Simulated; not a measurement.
**SrFeO$_{3}$: checking dH/dP = V**

Theory: DFT PBE+U, scalar-relativistic, plane waves, PAW. Settings: 420 eV cutoff, 10×10×10 k-mesh, Gaussian smearing of 0.10 eV, collinear spin, U_eff Fe 5.3 eV on d shells.

The relaxed crystal:

```yaml
crystal:
  lattice:
    - [3.91558, 0.00000, 0.00000]
    - [0.00000, 3.91558, 0.00000]
    - [0.00000, 0.00000, 3.91558]
  atoms:
    - { symbol: Sr, position: [0.00000, 0.00000, 0.00000] }
    - { symbol: Fe, position: [0.50000, 0.50000, 0.50000] }
    - { symbol: O, position: [0.00000, 0.50000, 0.50000] }
    - { symbol: O, position: [0.50000, 0.00000, 0.50000] }
    - { symbol: O, position: [0.50000, 0.50000, 0.00000] }
```

Cell and atoms were relaxed at each target pressure within the start's symmetry (Pm-3m), at zero temperature; other phases can be more stable under pressure. H = E + PV with P the target; E is the free energy at the smearing used, whose derivative the pressure is, per atom and counted from zero pressure.

With moments and this functional the run may sit in a state above the lowest one.

```tsv
P (GPa)	V (Å³/atom)	E − E0 (meV)	H − H0 (meV)
0	12.007	0.0	0.0
3	11.749	2.5	222.4
8	11.365	15.5	583.0
15	10.919	47.1	1069.4
30	10.228	142.5	2057.6
60	9.315	392.5	3880.9
```

Question: Thermodynamics gives dH/dP = V along a relaxed path. Integrate V over P by the trapezoid rule and compare with the computed enthalpies.

Answer: With 1 eV/Å³ = 160.22 GPa, each step adds the mean volume times ΔP / 160.22:
| P (GPa) | ∫V dP (meV) | H − H0 (meV) | difference (meV) |
| --- | --- | --- | --- |
| 3 | 222.4 | 222.4 | 0.0 |
| 8 | 583.1 | 583.0 | 0.1 |
| 15 | 1069.9 | 1069.4 | 0.5 |
| 30 | 2059.8 | 2057.6 | 2.2 |
| 60 | 3889.4 | 3880.9 | 8.5 |

V(P) curves upward, so the trapezoid rule runs high; integrating a smooth curve through the same points puts that excess at about 8.6 meV at 60 GPa, against the 8.5 meV found.

Question: At 60 GPa, how much of the enthalpy change is stored energy and how much is the PV term?

Answer: E rises by 393 meV/atom and PV is 60 × 9.315 / 160.22 = 3488 meV/atom, so PV makes 90 % of ΔH. So between rival structures at high pressure a small difference in volume can outweigh the difference in energy: 1 % of this volume is worth 34.9 meV/atom at this pressure.

Question: What bulk modulus do the lowest pressures give?

Answer: From the pressures that the runs reached, -3.03 GPa (12.295 Å³) and 3.05 GPa (11.749 Å³), B = −ΔP/Δln V = 6.08 / 0.0454 = 134 GPa, a mean over that range.

Symmetry holds off the tilts and polar distortions that many cubic perovskites undergo.

Cost: 7 runs of about 7.6 core-minutes in all, on Arm Neoverse V1 (shared hosts).